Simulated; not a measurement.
**ThSO in the PbFCl-type structure**

The computed numbers are results of PBE, scalar-relativistic (no spin polarisation) in a plane-wave PAW code at 420 eV, Γ-centred 6×6×4 mesh, 0.05 eV Gaussian smearing. The datasets are the program's generated set soft_2.

```
CELL_PARAMETERS angstrom
3.97843 0.00000 0.00000
0.00000 3.97843 0.00000
0.00000 0.00000 6.78444
ATOMIC_POSITIONS crystal
Th 0.50000 0.00000 0.19989
Th 0.00000 0.50000 0.80011
O 0.00000 0.00000 0.00000
O 0.50000 0.50000 0.00000
S 0.50000 0.00000 0.63794
S 0.00000 0.50000 0.36206
```

The start was a prototype's sites filled with these elements; the Crystallography Open Database holds the compound in this structure.

Cell and atoms are those of this level's equilibrium.

```
Space group                                           : P4/nmm (No. 129)
Volume                                                : 17.90 Å³/atom
Bader charges                                         : Th 2.51; O -1.31; S -1.19 e
Formation energy from the elements (0 K, uncorrected) : -3.03 eV/atom
Bulk modulus (Birch–Murnaghan)                        : 134 GPa
Shear modulus (Hill)                                  : 64 GPa
Young's modulus                                       : 165 GPa
Poisson's ratio                                       : 0.30
Elastically stable                                    : yes
```

(1) Fill in the band gap (PBE).

(2) Fill in the f electrons (orthogonalised atomic orbitals) (PBE).

Answers:

(1) 1.12 eV.

(2) Th 0.69.

Bader charges against formal ones: Th +2.51 (+4), O −1.31 (−2), S −1.19 (−2). The cations give up 63 % of the formal charge; Bader charges stay under formal ones because the anions' density reaches into the cations' basins, the more so the higher the formal charge and the softer the anion.

Formal charges Th⁴⁺, O²⁻, S²⁻ balance and leave closed shells on every ion, so a band insulator is expected, and the gap is 1.12 eV.

**The experiment.** The Crystallography Open Database holds a measured cell of tetragonal ThSO (space group P4/nmm) at 100 K (2012, doi:10.1021/ic300510x): a, c = 3.958, 6.747 Å, 17.62 Å³/atom.

**Comparison.** The computed cell (3.978, 6.784 Å, 17.90 Å³/atom) differs from the database's by +1.6 % in volume, about +0.5 % in length. PBE usually overestimates volumes by a few per cent. Spin–orbit coupling, left out, also moves the volume of such heavy elements' compounds.

Kohn–Sham gaps of semilocal functionals lie under measured ones, often by a third or more. These numbers lack spin–orbit coupling.

Wall time of the runs with 6 atoms in the input, where recorded: PBE fixed-volume relaxation (7 runs), 9 to 14 s each; PBE single point, 16 s; PBE elastic-constant run, 1.9 min. They ran on 4 threads of Arm Neoverse V2. Launch command: `dft run input.yaml --threads 4 --pin off --max-ram 8192MiB --backend cpu --events-out ev --progress --plain --runs-dir out`. This isn't a like-for-like benchmark. The hosts were shared, so the times are rough. The program was a development build.
